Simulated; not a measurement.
**AlH3: 27Al NMR of the central transition**

Cell: a COD entry whose atoms were relaxed with PBE, the cell held.

Space group Pnnm (No. 58); a = 5.3806, b = 7.3555, c = 5.7751 Å.

| site | Wyckoff | site symmetry | x | y | z |
| --- | --- | --- | --- | --- | --- |
| Al1 | 2b | ..2/m | 0.0000 | 0.0000 | 0.5000 |
| Al3 | 4g | ..m | 0.7889 | 0.0865 | 0.0000 |
| H7 | 2d | ..2/m | 0.0000 | 0.5000 | 0.5000 |
| H9 | 8h | 1 | 0.7966 | 0.0861 | 0.2988 |
| H17 | 4g | ..m | 0.1009 | 0.1394 | 0.0000 |
| H21 | 4g | ..m | 0.6787 | 0.3025 | 0.0000 |

One atom of each set is listed.

Computed with an electronic-structure code: DFT, PBE, plane waves and PAW, scalar-relativistic, 420 eV cutoff, Γ-centred 5×4×5 k-points, Fermi–Dirac smearing 0.02 eV.

27Al has I = 5/2 and Q = 146.6 mb (Pyykkö 2018); at 11.7 T its Larmor frequency is ν₀ = 129.9 MHz. Only the quadrupole interaction is simulated: positions count from each site's isotropic chemical shift, and J coupling is left out, as are shift anisotropy and dipolar coupling, which fast spinning averages.

The Al sites: Al1 (2 atoms; 6 H at 1.72–1.74 Å); Al3 (4 atoms; 6 H at 1.68–1.76 Å).

Fitted components of the simulated spectrum:

```json
{"component": "A", "|C_Q| (MHz)": "2.67", "η": "0.70"}
{"component": "B", "|C_Q| (MHz)": "3.36", "η": "0.06"}
```

Problem. Which site most likely gives which component?

Solution. By the calculation, A is Al3, B is Al1. Like point charges on the first shell alone (each adding as 1/d³) would give the same order.

The relaxation (5 steps) took 38 s of wall time (38 s of CPU time) and 0.6 GiB at its peak, on 1 thread of Intel Xeon Platinum 8488C (Sapphire Rapids) (x86_64; 4 cores open to the job, memory cap 3.0 GiB, no GPU), a shared host with a load of 0.4 a core.
